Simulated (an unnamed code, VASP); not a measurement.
ZnCu2 in VASP and in the unnamed code

```
Zn Cu
1.0
     2.53758   -0.01160   -0.03506
    -1.27883    2.21564    0.01159
    -0.08539   -0.01669    6.31011
Zn Cu
1 2
Direct
  0.99894 0.00268 0.00943
  0.31543 0.62798 0.66921
  0.66589 0.34889 0.34264
```

Change from the starting cell: all atoms moved at random (sigma 0.04 Å), cell strained at random (1 %).

Alike in both runs: task single point; functional PBEsol; k mesh 12 × 12 × 6; occupations gaussian, width 0.1 eV; no spin polarisation.

|  | VASP | unnamed code |
| --- | --- | --- |
| version | VASP 6.6.1 | unnamed code |
| potentials or method | VASP PAW PBE potentials, release 64 (Zn, Cu) | scalar-relativistic, plane waves, PAW |
| plane-wave cutoff (eV) | 520 | 420 |
| valence electrons in the cell | 34 | 50 |

The unnamed code gave:

```
gap on the k mesh at the Fermi level (eV)       : none
pressure (GPa)                                  : 2.9
largest component of the traceless stress (GPa) : 4.31
rms of the force components (eV/Å)              : 0.085
```

What did VASP give for the same quantities?

gap on the k mesh at the Fermi level (eV): none; pressure (GPa): 4.0; largest component of the traceless stress (GPa): 4.29; rms of the force components (eV/Å): 0.087.

Atom by atom the forces differ by 0.006 eV/Å (rms over components). A gap of «none» marks a metal or a gap that the smearing closes. The two sets of potentials don't hold the same shells in valence.

Caveats: the PAW data sets were made with another functional, which shifts forces and pressure a little (VASP).
